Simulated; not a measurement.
Consider a crystal of Ga2AsP in space group Amm2 (No. 38), with Ga on 4e; P on 2a; As on 2b.

Level of theory: DFT PBE, scalar-relativistic, plane waves, PAW. Cutoff 420 eV, Γ-centred mesh, Gaussian smearing, no spin polarisation.

Formation energies are uncorrected and refer to the elements' standard structures at the same level. The references include black phosphorus.

Question: Which cell and coordinates does it relax to?

Answer:

Space group Amm2 (No. 38). a = 3.438 Å, b = 8.693 Å, c = 5.531 Å, α = 90.00°, β = 90.00°, γ = 90.00°
```json
{"atom": "Ga", "site": "4e", "symmetry": "m..", "x": "0.5000", "y": "0.1794", "z": "0.5476"}
{"atom": "P", "site": "2a", "symmetry": "mm2", "x": "0.0000", "y": "0.0000", "z": "0.3288"}
{"atom": "As", "site": "2b", "symmetry": "mm2", "x": "0.5000", "y": "0.0000", "z": "0.9930"}
```

Ga is surrounded by 2 P at 2.62 Å, 2 As at 2.80–2.92 Å, 3 Ga at 3.03–3.12 Å, 2 Ga at 3.44 Å and 1 As at 3.44 Å; P is surrounded by 2 As at 2.53 Å and 4 Ga at 2.62 Å; As has 2 P at 2.53 Å and 4 Ga at 2.80–2.92 Å. Another local minimum with the same sites may exist.

Question: Where does its energy lie, and is it a metal?

Answer: The formation energy is +0.17 eV/atom and the gap on the 12×10×10 mesh of the 4-atom cell is 0 eV (a metal). The separate elements lie lower, so it is unstable against them.

The last run used Gaussian smearing of 0.10 eV. The reference forms of As and P are held partly by dispersion forces, which this level lacks. A structure relaxed within its symmetry needn't be a true minimum. Another cell of Ga2AsP relaxed alike, in R3m (a Materials Project cell), lies 0.55 eV/atom lower, so this cell isn't the stable form at this level.

Wall times with 4 atoms in the input, where recorded: PBE single point, 5.1 s; PBE cell relaxation (3 runs), 88 s to 8.6 min each. They ran on one thread of Intel Xeon Platinum 8259CL (Skylake/Cascade Lake). Launch command: `dft run input.yaml --threads 1 --pin off --max-ram 2560MiB --backend cpu --events-out ev --progress --plain --runs-dir out`. The times give a sense of scale, and aren't a controlled comparison. The hosts were shared, so the times are rough. The program was a development build.
